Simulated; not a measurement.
# Stationary points along a deformation path in Si

Method: DFT PBE+D3(BJ), scalar-relativistic, plane waves, PAW. Cutoff 420 eV, Γ-centred 32×32×32 k-points, Gaussian smearing of 0.15 eV. No spin polarisation. Energies are free energies at this smearing, counted from the undisturbed cell; pressure is positive in compression.

The undisturbed cell (relaxed at this level; this form isn't the usual structure):

```
Si
1.0
    -1.61956    1.61956    1.30957
     1.61956   -1.61956    1.30957
     1.61956    1.61956   -1.30957
Si
1
Direct
  0.00000 0.00000 0.00000
```

At fixed volume and fractional coordinates, lengths along (0.000, 0.000, 1.000) are scaled against those across it; ρ is that ratio over its starting value. V = 13.740 Å³/atom. Δσ is the stress along the axis less the mean stress across it (compression positive).

| ρ | ΔE (meV/atom) | Δσ (GPa) | space group |
| --- | --- | --- | --- |
| 0.850 | 77.5 | 21.38 | I4/mmm |
| 0.920 | 14.6 | 7.62 | I4/mmm |
| 0.960 | 2.3 | 2.86 | I4/mmm |
| 1.000 | 0.0 | -0.40 | I4/mmm |
| 1.100 | 16.8 | -5.13 | I4/mmm |
| 1.200 | 42.0 | -3.16 | I4/mmm |

Q: How does the stress give the slope of the energy, and where is the energy stationary?

A: Along the path d ln(length) is 2/3 d ln ρ on the axis and −1/3 d ln ρ across it, so dE/d ln ρ = −(2/3) V Δσ: the energy falls with ρ where Δσ is positive. Δσ vanishes or changes sign between ρ = 0.960 and 1.000, a minimum (near 1.00 by linear interpolation). Pairs of stationary points between two samples would go unseen, and could change a minimum read from distant neighbours into a maximum.

Q: Integrate that slope from ρ = 1 to 0.850 by the trapezoid rule.

A: With V/N in Å³ and 1 eV/Å³ = 160.2 GPa the slopes at ρ = 1.000, 0.960, 0.920, 0.850 are 23, -163, -436, -1222 meV/atom per unit of ln ρ. The steps add 2.9 + 12.7 + 65.6 = 81.2 meV/atom, against 77.5 from the energies; the trapezoid rule misses the curvature of the slope within each step.

In a metal these slopes depend on the k mesh and the smearing.

Run times: 9 of the runs behind this (PBE+D3(BJ) single point) needed 11 to 13 s of wall time each (median 12 s), on one thread (processor not recorded). The program was a development build.
